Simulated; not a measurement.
Suppose Sr2ZrO4 takes space group F-43m (No. 216), with Sr on 4d and 4c; Zr on 4b; O on 16e.

All numbers below come from DFT PBE, scalar-relativistic, plane waves, PAW. Cutoff 420 eV, Γ-centred mesh, Gaussian smearing, collinear spin.

The zero of energy is the elements' standard structures at the same level (O₂ as a molecule); no fitted shifts are applied.

Task: Give the relaxed lattice parameters and positions.

Result:

Space group F-43m (No. 216). a = 8.320 Å, b = 8.320 Å, c = 8.320 Å, α = 90.00°, β = 90.00°, γ = 90.00°
```csv
atom,site,symmetry,x,y,z
Sr,4d,-43m,0.2500,0.2500,0.7500
Sr,4c,-43m,0.2500,0.2500,0.2500
Zr,4b,-43m,0.5000,0.0000,0.0000
O,16e,.3m,0.4000,0.4000,0.1000
```

Around Sr on its first site lie 12 O at 3.41 Å and 4 Zr at 3.60 Å; around Sr on its second site lie 4 O at 2.16 Å and 4 Zr at 3.60 Å; Zr is surrounded by 12 O at 3.53 Å and 8 Sr at 3.60 Å; O is surrounded by 1 Sr at 2.16 Å, 3 O at 2.35 Å, 3 Sr at 3.41 Å, 3 Zr at 3.53 Å and 3 O at 3.53 Å. Another local minimum with the same sites may exist.

Task: And its energy and gap?

Result: The energy over the elements is +0.18 eV/atom, the gap on the 8×8×8 mesh of the 7-atom cell is 0 eV (a metal) and the net moment per atom is 0.01 μB. The moment by site is Sr 0.2; Zr 2.0; O -0.7 (×4) μB. A positive value: parting into the elements would lower its energy.

The last run used collinear spin and Gaussian smearing of 0.10 eV. Another magnetic order may lie lower. Symmetry constrained the relaxation, so the result can be a saddle point. Another cell of Sr2ZrO4 relaxed alike but without spin, in I4/mmm (a Materials Project cell), lies 3.28 eV/atom lower, so this cell isn't the stable form at this level. Site moments count only spheres around the atoms; the net moment includes the space between them.

Wall times with 7 atoms in the input, where recorded: PBE single point (2 runs), 3.6 to 17 s each; PBE cell relaxation (3 runs), 33 s to 4.4 min each. They ran on one thread of Arm Neoverse V1. Launch command: `dft run input.yaml --threads 1 --pin off --max-ram 2560MiB --backend cpu --events-out ev --progress --plain --runs-dir out`. Each time covers all that its run computed. The hosts were shared, so the times are rough. The program was a development build.
